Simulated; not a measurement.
## Cu on a Mo site in MoS$_{2}$

The calculation used DFT PBE, scalar-relativistic, plane waves, PAW. Run with 420 eV cutoff, 2×2×2 k-mesh, shifted by half a step, Gaussian smearing of 0.01 eV, collinear spin.

Host crystal, relaxed:

```yaml
crystal:
  lattice:
    - [1.59259, 0.91948, 7.43833]
    - [-1.59259, 0.91948, 7.43833]
    - [0.00000, -1.83896, 7.43833]
  atoms:
    - { symbol: Mo, position: [0.99978, 0.99978, 0.99978] }
    - { symbol: S, position: [0.40313, 0.40313, 0.40313] }
    - { symbol: S, position: [0.26309, 0.26309, 0.26309] }
```

Supercell of 39 atoms, rows in host cell vectors: -2 -1 2; -1 2 -2; 2 -2 -1. Atoms relax at the host's cell, keeping the symmetry that the supercell leaves at the site. The cell is small, so energies carry finite-size errors of tenths of an eV. The host's Kohn–Sham gap is 1.45 eV. Atoms are taken from and returned to the elements' standard states.

Defect: Cu on a Mo site at (0.000, 0.000, 0.000) of the host cell.

(1) What is the formation energy of the neutral defect?

(2) Does the neutral defect carry a moment, and how do its surroundings relax?

## Answers

(1) 6.07 eV.

(2) It changes the cell's moment by 5.00 μB. The nearest neighbours before are 6 S at 2.41 Å; after relaxation the atoms near the site are 6 S at 2.42 Å; the largest move is 0.06 Å.

Run times: 5 of the runs behind this took 3.3 s to 10 min of wall time each (median 25 s), on 1 to 10 threads of AMD EPYC (Zen 3) or Intel Xeon Platinum 8259CL (Skylake/Cascade Lake), where recorded. Some machines were shared with other jobs. The program was a development build.
